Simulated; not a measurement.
# BePH3O5: O-17 NMR of the central transition

Cell: a computed structure from the Materials Project (it need not be an observed phase).

Space group Pna2_1 (No. 33); a = 8.7052, b = 8.9484, c = 5.1685 Å.

```csv
site,Wyckoff,site symmetry,x,y,z
Be,4a,1,0.1665,0.8993,0.5155
H5,4a,1,0.0148,0.7232,0.2348
H6,4a,1,0.0585,0.6153,0.0112
H7,4a,1,0.1578,0.4212,0.6716
P,4a,1,0.1873,0.0833,0.9810
O21,4a,1,0.9714,0.6690,0.0872
O22,4a,1,0.0152,0.1030,0.0021
O23,4a,1,0.2384,0.9930,0.7458
O24,4a,1,0.2448,0.9850,0.2289
O25,4a,1,0.2280,0.7315,0.4901
```

One atom of each set is listed.

All values are calculated (DFT, PBE, plane waves and PAW, scalar-relativistic, 420 eV cutoff, Γ-centred 3×3×4 k-points, Fermi–Dirac smearing 0.02 eV), not measured.

O-17 has I = 5/2 and Q = -25.58 mb (Pyykkö 2018); at 14.1 T its Larmor frequency is ν₀ = 81.4 MHz. Only the quadrupole interaction is simulated: positions count from each site's isotropic chemical shift, and J coupling is left out, as are shift anisotropy and dipolar coupling, which fast spinning averages.

(1) What does the O-17 spectrum (fast magic-angle spinning) show for each site?

## Answers

(1) 

```json
{"site": "O21", "first shell": "2 H at 0.98 Å, angle 105°; also 1 H at 1.45 Å", "C_Q (MHz)": "8.91", "η": "0.74", "P_Q (MHz)": "9.69", "δ_QIS (ppm)": "-85.1", "breadth (kHz)": "15.8"}
{"site": "O22", "first shell": "1 P at 1.51 Å, 1 Be at 1.58 Å, angle 172°; also 1 H at 2.10 Å", "C_Q (MHz)": "-6.61", "η": "0.18", "P_Q (MHz)": "6.64", "δ_QIS (ppm)": "-40.0", "breadth (kHz)": "7.31"}
{"site": "O23", "first shell": "1 P at 1.53 Å, 1 Be at 1.58 Å, angle 140°", "C_Q (MHz)": "-6.30", "η": "0.15", "P_Q (MHz)": "6.33", "δ_QIS (ppm)": "-36.2", "breadth (kHz)": "6.59"}
{"site": "O24", "first shell": "1 H at 1.06 Å, 1 P at 1.63 Å, 1 Be at 1.80 Å", "C_Q (MHz)": "7.09", "η": "0.72", "P_Q (MHz)": "7.68", "δ_QIS (ppm)": "-53.4", "breadth (kHz)": "9.97"}
{"site": "O25", "first shell": "1 P at 1.52 Å, 1 Be at 1.60 Å, angle 170°", "C_Q (MHz)": "-6.72", "η": "0.04", "P_Q (MHz)": "6.72", "δ_QIS (ppm)": "-40.9", "breadth (kHz)": "7.23"}
```

δ_QIS = −(ν_Q²/30ν₀²)[I(I+1) − 3/4](1 + η²/3) × 10⁶ ppm with ν_Q = 3|C_Q|/[2I(2I−1)]; it falls as 1/B₀² in ppm, and the breadth as 1/B₀ in kHz.

The broadest static pattern spans 51 kHz. The table holds for spinning faster than that; slower spinning leaves sidebands.

At O22 and O25 V_zz points along the line of its two bonds (within 4°) in each case. At O21 V_zz stands upright on the plane of its two bonds (within 11°). At O24 V_zz stands upright on the plane through its three neighbours (within 5°).

The run took 2.2 min of wall time (2.2 min of CPU time) and 0.87 GiB at its peak, on 1 thread of Arm Neoverse V1 (aarch64; 8 cores open to the job, memory cap 2.5 GiB, no GPU), a shared host with a load of 0.6 a core.
